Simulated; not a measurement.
## HfOs, one cell by several methods

```xyz
2
Lattice="3.2435 0.0000 0.0000 0.0000 3.2435 0.0000 0.0000 0.0000 3.2435" Properties=species:S:1:pos:R:3 pbc="T T T"
Hf    0.0000    0.0000    0.0000
Os    1.6217    1.6217    1.6217
```

Atoms are numbered in the order listed.

The cell is the one relaxed in the Materials Project (mp-11452), not relaxed further here; entries there can be hypothetical.

No spin–orbit coupling, which matters for the heavy atoms here.

All numbers are computed: DFT, r2SCAN, PAW with the program's default frozen-core files, scalar-relativistic; DFT, r2SCAN, all-electron LAPW, scalar-relativistic.

For PAW: a Γ-centred 10×10×10 k mesh, Fermi–Dirac smearing of 0.08 eV, cutoff 500 eV, no spin polarisation; the PAW files were made with PBE, and the program remakes their frozen cores for this functional. LAPW targets a basis error of 0.25 meV/atom. The runs share mesh, smearing and spin set-up. Plane-wave (PAW) pressures include the program's estimate of the Pulay term.

Stress and pressure are positive in compression.

Levels count from the Fermi level.

```
                      quantity     PAW    LAPW
                pressure (GPa)    0.01    0.01
highest filled level at Γ (eV)  -1.778  -1.778
  lowest empty level at Γ (eV)   2.740   2.738
highest filled level at X (eV)  -0.852  -0.851
  lowest empty level at X (eV)   1.186   1.189
highest filled level at R (eV)  -2.205  -2.203
  lowest empty level at R (eV)   0.765   0.767
```

PAW's pressure differs from the LAPW value by about 0.01 GPa or less.

Timing: of two timed runs behind this (inputs of 2 atoms), the shorter needed 12 s of wall time and the longer 60 s, on one thread (processor not recorded). The program was a development build.
